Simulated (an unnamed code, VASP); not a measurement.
AgO in VASP and in the unnamed code

```
Ag O
1.0
     0.00000    2.52241    2.52241
     2.52241    0.00000    2.52241
     2.52241    2.52241    0.00000
Ag O
1 1
Direct
  0.00000 0.00000 0.00000
  0.25000 0.25000 0.25000
```

Alike in both runs: functional PBE; k mesh 9 × 9 × 9; occupations fermi-dirac, width 0.02 eV; no spin polarisation.

The unnamed code relaxed the structure, and its values are those at the end. VASP's run is a single point on that final structure, the one shown.

|  | VASP | unnamed code |
| --- | --- | --- |
| version | VASP 6.6.1 | unnamed code |
| potentials or method | VASP PAW PBE potentials, release 64 (Ag, O) | PAW with the unnamed code's default frozen-core files, scalar-relativistic |
| plane-wave cutoff (eV) | 520 | 420 |
| valence electrons in the cell | 17 | 25 |

```tsv
	VASP	unnamed code	unnamed code less VASP
pressure (GPa)	-0.1	0.0	+0.11
```

The functional is the same, so the differences come from potentials, cutoffs and numerics. The two sets of potentials don't hold the same shells in valence. The unnamed code warned: «gradients_without_spin_orbit».

Caveats: an odd number of electrons without spin polarisation forces a metal; a magnetic or distorted state may lie lower.

Cost of the runs:

- unnamed code: 12 s of wall time on 1 thread of an Arm Neoverse V1, started by `dft run input.yaml --threads 1 --pin off --max-ram 2048MiB --backend cpu --events-out ev --progress --plain --runs-dir out`.

Each time is that of a single run on a shared host, so it is rough. The unnamed code's time covers its whole relaxation, of 7 steps. The unnamed code was a development build.
